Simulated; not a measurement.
All cells below were computed with PBE (plane-wave PAW, no spin polarisation, atoms fixed as given).

**Question.** Rank them by formation energy per atom at these unrelaxed geometries, against the elements' usual phases, most negative first.
A.
K2ReBr6 (420 eV, 6×6×6 mesh on the cell that ran, as a rule the primitive one, gaussian 0.0132 eV)
```cif
data_structure
_symmetry_space_group_name_H-M 'Fm-3m'
_symmetry_Int_Tables_number 225
_cell_length_a 10.3600
_cell_length_b 10.3600
_cell_length_c 10.3600
_cell_angle_alpha 90.000
_cell_angle_beta 90.000
_cell_angle_gamma 90.000
_cell_volume 1111.95
loop_
_atom_site_label
_atom_site_type_symbol
_atom_site_symmetry_multiplicity
_atom_site_Wyckoff_symbol
_atom_site_fract_x
_atom_site_fract_y
_atom_site_fract_z
_atom_site_occupancy
Re1 Re 4 a 0.00000 0.00000 0.00000 1
Br1 Br 24 e 0.23900 0.00000 0.00000 1
K1 K 8 c 0.25000 0.75000 0.75000 1
```
B.
Ba2YRuO6 (420 eV, 7×7×7 mesh on the cell that ran, as a rule the primitive one, fermi-dirac 0.0231 eV)
```cif
data_structure
_symmetry_space_group_name_H-M 'Fm-3m'
_symmetry_Int_Tables_number 225
_cell_length_a 8.3056
_cell_length_b 8.3056
_cell_length_c 8.3056
_cell_angle_alpha 90.000
_cell_angle_beta 90.000
_cell_angle_gamma 90.000
_cell_volume 572.94
loop_
_atom_site_label
_atom_site_type_symbol
_atom_site_symmetry_multiplicity
_atom_site_Wyckoff_symbol
_atom_site_fract_x
_atom_site_fract_y
_atom_site_fract_z
_atom_site_occupancy
O1 O 24 e 0.23440 0.00000 0.00000 1
Ru1 Ru 4 a 0.00000 0.00000 0.00000 1
Ba1 Ba 8 c 0.25000 0.75000 0.75000 1
Y1 Y 4 b 0.50000 0.00000 0.00000 1
```
C.
TiTe (420 eV, 8×8×8 mesh on the cell that ran, as a rule the primitive one, methfessel-paxton 0.04 eV)
Space group Fm-3m (No. 225). a = 5.784 Å, b = 5.784 Å, c = 5.784 Å, α = 90.00°, β = 90.00°, γ = 90.00°
| atom | site | symmetry | x | y | z |
| --- | --- | --- | --- | --- | --- |
| Te | 4a | m-3m | 0.0000 | 0.0000 | 0.0000 |
| Ti | 4b | m-3m | 0.5000 | 0.0000 | 0.0000 |

**Answer.** B (-2.41 eV), A (-0.89 eV), C (-0.30 eV).

Origins: Ba2YRuO6, a known structure type with other elements, at an estimated volume; K2ReBr6, a database entry at a rescaled volume; TiTe, a known structure type with other elements, at an estimated volume. Caveats for one or more cells: many states at the Fermi level without spin polarisation, so a magnetic state may lie lower; correlation that this level lacks may open a gap in such a compound; the Fermi level lies in a narrow band between gaps, which spin or distortion may split.

Timing: 3 timed runs behind this (inputs of 2 to 10 atoms) took 14 to 88 s of wall time each, on one thread (processor not recorded). The program was a development build.
